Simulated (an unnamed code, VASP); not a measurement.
Two plane-wave programs on Al2Ru

Contents of INCAR:

```
  ALGO = Normal
  EDIFF = 1E-7
  ENCUT = 520
  GGA = PS
  ISIF = 2
  ISMEAR = 0
  LASPH = True
  LCHARG = False
  LREAL = False
  LWAVE = False
  NBANDS = 17
  NELM = 80
  PREC = Accurate
  SIGMA = 0.1
```

Contents of KPOINTS:

```
k-points
0
Gamma
  2 2 4
```

File POSCAR:

```
Al2Ru
1.0
   -1.5807629707      1.5969807111      4.2558240651
    1.5463810982     -1.5467208207      4.2245396220
    1.5614469953      1.5274048453     -4.2372475064
Al Ru
2 1
Direct
    0.6367552543      0.6869735162      0.0161113137
    0.3120922035      0.3647170365      0.0264437770
    0.0003896391     -0.0061878737      0.0201273540
```

Input for the unnamed code:

```yaml
crystal:
  lattice:
    - [-1.5807629707, 1.5969807111, 4.2558240651]
    - [1.5463810982, -1.5467208207, 4.224539622]
    - [1.5614469953, 1.5274048453, -4.2372475064]
  atoms:
    - { symbol: Al, position: [0.6367552543, 0.6869735162, 0.0161113137] }
    - { symbol: Al, position: [0.3120922035, 0.3647170365, 0.026443777] }
    - { symbol: Ru, position: [0.0003896391, -0.0061878737, 0.020127354] }
basis:
  ecutwfc: 420
kpoints:
  mp_grid: { grid: [2, 2, 4] }
hamiltonian:
  xc: pbesol
scf:
  occupations: { method: gaussian, width: 0.1 }
output:
  forces: true
  stress: true
  eigenvalues: true
```

Change from the starting cell: kmesh displaced: [2, 2, 4] Gamma-centred.

Alike in both runs: task single point; functional PBEsol; k mesh 2 × 2 × 4; occupations gaussian, width 0.1 eV; no spin polarisation.

|  | VASP | unnamed code |
| --- | --- | --- |
| version | VASP 6.6.1 | unnamed code |
| potentials or method | VASP PAW PBE potentials, release 64 (Al, Ru_pv) | scalar-relativistic, plane waves, PAW |
| plane-wave cutoff (eV) | 520 | 420 |
| valence electrons in the cell | 20 | 22 |

```tsv
	VASP	unnamed code	unnamed code less VASP
gap on the k mesh at the Fermi level (eV)	0.22	0.22	+0.003
least direct gap on the mesh (eV)	0.25	0.26	+0.004
pressure (GPa)	-0.5	-0.5	-0.06
largest component of the traceless stress (GPa)	6.65	6.65	+0.004
rms of the force components (eV/Å)	0.621	0.618	-0.0028
```

Atom by atom the forces differ by 0.004 eV/Å (rms over components). The two sets of potentials don't hold the same shells in valence.

Caveats: the k mesh is coarse (spacing up to 1.08 Å⁻¹), so the values aren't converged; the PAW data sets were made with another functional, which shifts forces and pressure a little (VASP).

How long it took:

|  | unnamed code | VASP |
| --- | --- | --- |
| wall time | 0.6 s | not given |
| run on | 1 thread | 1 core |
| processor | Intel Xeon 6975P-C (Granite Rapids) | Intel Xeon 6975P-C (Granite Rapids) |
| launch command | `dft run input.yaml --threads 1 --pin off --max-ram 2560MiB --backend cpu --events-out ev --progress --plain --runs-dir out` | `mpirun -np 1 vasp_std > vasp.out` |

Each run was timed once on a host shared with other jobs, which can slow it. A run may also have computed things that aren't shown. The unnamed code was a development build.
